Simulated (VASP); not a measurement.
# TlBr: single point with PBE

The system is TlBr.

```
Tl Br
1.0
     3.98000    0.00000    0.00000
     0.00000    3.98000    0.00000
     0.00000    0.00000    3.98000
Tl Br
1 1
Cartesian
  -0.0628 0.0002 0.0514
  1.9593 1.9569 1.9865
```

The cell isn't the ideal one: atoms moved at random, drawn with an rms of 0.05 Å.

```yaml
Program: VASP 6.6.1
Task: single point
Functional: PBE
Potentials_or_basis: VASP PAW PBE potentials, release 64 (Tl_d, Br)
Cutoff: 520 eV
k_mesh: 7 × 7 × 7
Occupations: fermi-dirac, width 0.05 eV
Spin: no spin polarisation
Further_INCAR_settings: ALGO = Normal; EDIFF = 1e-07; NBANDS = 17
```

```json
{"Pressure": "1.2 GPa", "Largest force": "0.022 eV/Å", "Band gap on the k mesh": "2.30 eV, direct"}
```

Forces on the atoms (eV/Å):
```
Tl   0.010 -0.010 -0.016
Br  -0.010  0.010  0.016
```

Levels at points of the mesh, in eV from the valence-band top:
```csv
k point,band 8,band 9,band 10,band 11,band 12,band 13
"(0.00, 0.00, 0.00)",-1.14,-1.14,-1.14,7.04,7.10,7.40
```

It took 2.5 min on 1 thread of Intel(R) Xeon(R) Platinum 8488C (Sapphire Rapids), on a shared host, peak memory 0.31 GiB.

Caveat: spin-orbit coupling is left out, which as a rule narrows the gap of such compounds by several tenths of an eV; an odd mesh through Γ misses points on the zone boundary, where band edges often lie.
